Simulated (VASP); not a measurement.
The system is HoN.

```xyz
2
Lattice="0.0000 2.4350 2.4350 2.4350 0.0000 2.4350 2.4350 2.4350 0.0000" Properties=species:S:1:pos:R:3 pbc="T T T"
Ho    0.0000    0.0000    0.0000
N     2.4350    2.4350    2.4350
```

Base run:

| Item | Value |
| --- | --- |
| Program | VASP 6.6.1 |
| Functional | revPBE |
| Potentials or basis | VASP PAW PBE potentials, release 64 (Ho, N) |
| Cutoff | 520 eV |
| k mesh | 8 × 8 × 8 |
| Occupations | gaussian, width 0.1 eV |
| Spin | collinear spin, typed start |
| Starting moments | [4.0, 0.0] μB |

Its results: band gap on the k mesh none (metal or under the smearing width); pressure 3.8 GPa; net moment 3.99 μB per cell; site moments Ho +3.79; N +0.08 μB.

Q: The run is repeated on the same cell with these changes: functional from revPBE to BLYP; further incar settings from ALGO = Normal; EDIFF = 1e-07; NBANDS = 24 to ALGO = Normal; EDIFF = 1e-06; NBANDS = 24. What comes out?

A: Band gap on the k mesh none (metal or under the smearing width); pressure 7.3 GPa; net moment 3.98 μB per cell; site moments Ho +3.77; N +0.10 μB.

Caveats: the magnetic or orbital state may not be the lowest; the PAW data sets were made with another functional, which shifts forces and pressure a little; spin-orbit coupling is left out, which moves the levels of the heavy elements; without U or exact exchange the f levels are misplaced, which can close gaps and shift moments and volumes.

Wall times with 2 atoms in the input: revPBE single point, 2.9 min; BLYP single point, 3.7 min. They ran on one MPI rank of Intel Xeon Platinum 8259CL (Skylake/Cascade Lake). Launch command: `mpirun -np 1 vasp_std > vasp.out`. The times give a sense of scale, and aren't a controlled comparison. The hosts were shared with other jobs.
